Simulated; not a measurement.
Runs of the program on AgBr. The structure is cubic, space group Fm-3m (No. 225). Conventional cell: a = 5.740 Å, b = 5.740 Å, c = 5.740 Å, α = 90.00°, β = 90.00°, γ = 90.00°. Around Ag (site symmetry m-3m) lie 6 Br at 2.87 Å. Br (site symmetry m-3m) is surrounded by 6 Ag at 2.87 Å.

| task | level | potentials or basis | spin | U | cell | k mesh | cutoff (eV) | smearing | hubbard projectors | double counting | gap on the mesh (eV) | pressure (GPa) |
| --- | --- | --- | --- | --- | --- | --- | --- | --- | --- | --- | --- | --- |
| single point | LDA | JTH PAW LDA | off | - | cell strained at random at fixed volume | 6 × 6 × 6 | 1380 | fermi-dirac 0.025 eV | - | - | 0.29 | -4.1 |
| single point | LDA+U | built-in PAW | SOC, no magnetisation | Ag d U = 3 eV | cell strained at random at fixed volume | 6 × 6 × 6 | 420 | fermi-dirac 0.15 eV | all-electron-atomic | fll (the default) | 0.54 | -3.6 |
| Wannier functions | BLYP | PseudoDojo standard (PBE files) | SOC, no magnetisation | - | as given | 8 × 8 × 8 | 1116 | fixed | - | - | (b) | - |
| electric field gradients | r2SCAN+D3(BJ) | built-in PAW | SOC, no magnetisation | - | as given | 8 × 8 × 8 | 500 | fermi-dirac 0.01 eV | - | - | 1.21 | -0.1 |
| single point | LDA | built-in PAW | collinear, ferromagnetic start | - | as given | 8 × 8 × 8 | 420 | fermi-dirac 0.15 eV | - | - | (a) | -4.2 |

Task: Estimate the missing entries.

Result: (a) none; (b) 0.64.

Caveats: the PAW data sets come from PBE, with cores solved anew for the run's functional, which leaves a small shift of forces and pressure (some runs); the potentials were made for another functional, which shifts forces and pressure (some runs); the dispersion damping was fitted for another functional or another form of the correction (some runs); the starting moments weren't kept (some runs).

A k mesh can miss the band edges, and rows without SOC leave out spin-orbit coupling on Ag, Br.

The runs don't all hold the same shells in valence.

Timing: 5 timed runs behind this (inputs of 2 atoms) took 4 s to 2.3 min of wall time each (median 20 s), on one thread of Arm Neoverse V1 or Intel Xeon Platinum 8375C (Ice Lake). Of these: LDA single point (2 runs), 4 to 20 s each; LDA+U single point with spin-orbit coupling, 74 s. Launch command: `dft run input.yaml --threads 1 --pin off --max-ram 2560MiB --backend cpu --events-out ev --progress --plain --runs-dir out`. This isn't a like-for-like benchmark. The hosts were shared, so the times are rough. The program was a development build.
